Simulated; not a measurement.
**YRh: stiffness from a series of strains**

```yaml
crystal:
  lattice:
    - [3.40700, 0.00000, 0.00000]
    - [0.00000, 3.40700, 0.00000]
    - [0.00000, 0.00000, 3.40700]
  atoms:
    - { symbol: Y, position: [0.50000, 0.50000, 0.50000] }
    - { symbol: Rh, position: [0.00000, 0.00000, 0.00000] }
```

Atoms are numbered in the order listed.

The cell is COD entry 2310893, as deposited and not checked against the literature; nothing was relaxed.

Level of theory: DFT, PBEsol, all-electron LAPW, scalar-relativistic.

Numerical set-up: a Γ-centred 11×11×11 k mesh, Fermi–Dirac smearing of 0.05 eV, basis error target 1 meV/atom, no spin polarisation.

The strain is applied along the Cartesian axes of the cell as listed (the other components stay zero). Fractional coordinates are held (clamped ions).

σ is the change of stress from the unstrained cell, whose pressure is -2.46 GPa (positive in compression); in σ tension is positive, so slopes are stress–strain coefficients at that pressure. In a metal the k mesh adds noise.

Only quantities that a quadratic follows smoothly over the whole series are listed; rougher ones are left out.

```csv
εzz,σzz (GPa),σxx (GPa)
-0.0200,-3.65,-1.67
-0.0100,-1.83,-0.79
0.0000,0.00,0.00
0.0200,3.50,1.42
```

Problem. Fit the series and read off the stiffness at zero strain.

Solution. Least-squares fits y = p0 + p1 x + p2 x² to the rows give σzz (GPa): p1 = 179, p2 = -170; σxx (GPa): p1 = 77.1, p2 = -320. So C11 = 179 GPa and C12 = 77 GPa, which gives B = (C11 + 2 C12)/3 = 111 GPa.

Problem. One run, at εzz = 0.0100, is withheld. Predict its row.

Solution. The fits give 1.76, 0.74; the run gave 1.79, 0.73.

Run times: 5 timed runs behind this (inputs of 2 atoms) took 16 to 34 s of wall time each (median 33 s), on one thread of Arm Neoverse V2 or Intel Xeon 6975P-C (Granite Rapids). Launch command: `dft run input.yaml --threads 1 --pin off --max-ram 3072MiB --backend cpu --events-out ev --progress --plain --runs-dir out`. The hosts were shared, so the times are rough. The program was a development build.
